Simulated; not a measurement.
Ca₂Sn: 119Sn Mössbauer parameters

Cell: a Materials Project structure (computed, not necessarily an observed phase), atoms as given.

```cif
data_Ca2Sn
_symmetry_space_group_name_H-M 'Pnma'
_symmetry_Int_Tables_number 62
_cell_length_a 7.9440
_cell_length_b 5.0668
_cell_length_c 9.5603
_cell_angle_alpha 90.000
_cell_angle_beta 90.000
_cell_angle_gamma 90.000
loop_
_atom_site_label
_atom_site_type_symbol
_atom_site_symmetry_multiplicity
_atom_site_Wyckoff_symbol
_atom_site_fract_x
_atom_site_fract_y
_atom_site_fract_z
Ca1 Ca 4 c 0.8435 0.7500 0.4296
Ca5 Ca 4 c 0.9773 0.7500 0.8171
Sn Sn 4 c 0.2495 0.7500 0.3907
```

One atom of each set is listed.

Computed with an electronic-structure code: DFT, PBE, plane waves and PAW, scalar-relativistic, 420 eV cutoff, Γ-centred 4×7×4 k-points, Fermi–Dirac smearing 0.05 eV.

Isomer shifts (against SnO₂) follow from the electron density at the nucleus, δ = α(ρ − ρ₀), with α = 0.099 mm s⁻¹ a₀³ and ρ₀ = 183191.44 a₀⁻³ from a line fitted to 8 measured compounds at this level of theory (rms miss 0.12 mm/s). ΔE_Q = ½eQV_zz(1 + η²/3)^½ with Q = -0.132 b for the 23.9 keV state.

Question: Where do the absorption lines lie?

Answer: Sn (4 atoms a cell): δ = 1.82, |ΔE_Q| = 0.22 mm/s, a doublet too narrow to resolve, seen as one line at 1.82 mm/s.

The run finds no gap above 0.1 eV (a metal, or nearly one), so the gradients can move by 10 % or more with the k-mesh. Without spin–orbit coupling (the program notes it for Sn) the gradients can shift by some per cent, and by up to a factor of two, as the program warns. Semilocal functionals make gaps too small and can close them, so the real compound need not be a metal.

Timing: the run behind this (12 atoms in its input) took 1.7 min of wall time on one thread of Arm Neoverse V1. Launch command: `dft run input.yaml --threads 1 --pin off --max-ram 2560MiB --backend cpu --events-out ev --progress --plain --runs-dir out`. The host was shared, so the time is rough. The program was a development build.
